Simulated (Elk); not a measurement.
**HfCo under changes of volume**

One of the cells (16.154 Å³/atom); the others are scaled copies at fixed shape and fractional positions:

```xyz
2
Lattice="3.1850 0.0000 0.0000 0.0000 3.1850 0.0000 0.0000 0.0000 3.1850" Properties=species:S:1:pos:R:3 pbc="T T T"
Hf    1.5925    1.5925    1.5925
Co    0.0000    0.0000    0.0000
```

| Item | Value |
| --- | --- |
| Program | Elk 11.2.3 (patched build) |
| Functional | PBE |
| Potentials or basis | APW+lo converged |
| rgkmax | 10 |
| k mesh | 8 × 8 × 8 |
| Occupations | fermi-dirac, width 0.05 eV |
| Spin | collinear spin, ferromagnetic start |
| Seed fields in the spheres | [0.0, 2.0] a.u. |

| volume (Å³/atom) | energy over the lowest point (meV/atom) | moment (μB per cell) |
| --- | --- | --- |
| 14.887 | 34.83 | 0.90 |
| 15.204 | ? | ? |
| 15.520 | 3.52 | 0.91 |
| 16.154 | 0.00 | 0.92 |
| 16.471 | 7.01 | 0.93 |
| 16.787 | 19.05 | 0.93 |

Q: What does the run at 15.204 Å³/atom give?

A: Energy over the lowest point 15.36 meV/atom; moment 0.91 μB per cell.

Worked out: A Birch-Murnaghan fit of order 3 (a polynomial in V^(-2/3)) to the other rows has its minimum at 15.92 Å³/atom with B0 = V·E''(V) = 154 GPa and B' = 4.2. It gives 15.30 meV/atom at 15.204 Å³/atom, against the run's 15.36. A straight line through the other rows of the moment, of slope 0.0169 μB per Å³/atom, gives 0.91 μB, against the run's 0.91.

Energies are extrapolated to zero smearing.

Caveats: no other magnetic states were tried; some core charge leaks from the spheres.

Timing: 6 timed runs behind this (PBE equation of state; inputs of 2 atoms) took 3.2 to 3.6 min of wall time each (median 3.5 min), on 4 threads of Arm Neoverse N1. Launch command: `OMP_NUM_THREADS=4 elk`. The hosts were shared with other jobs.
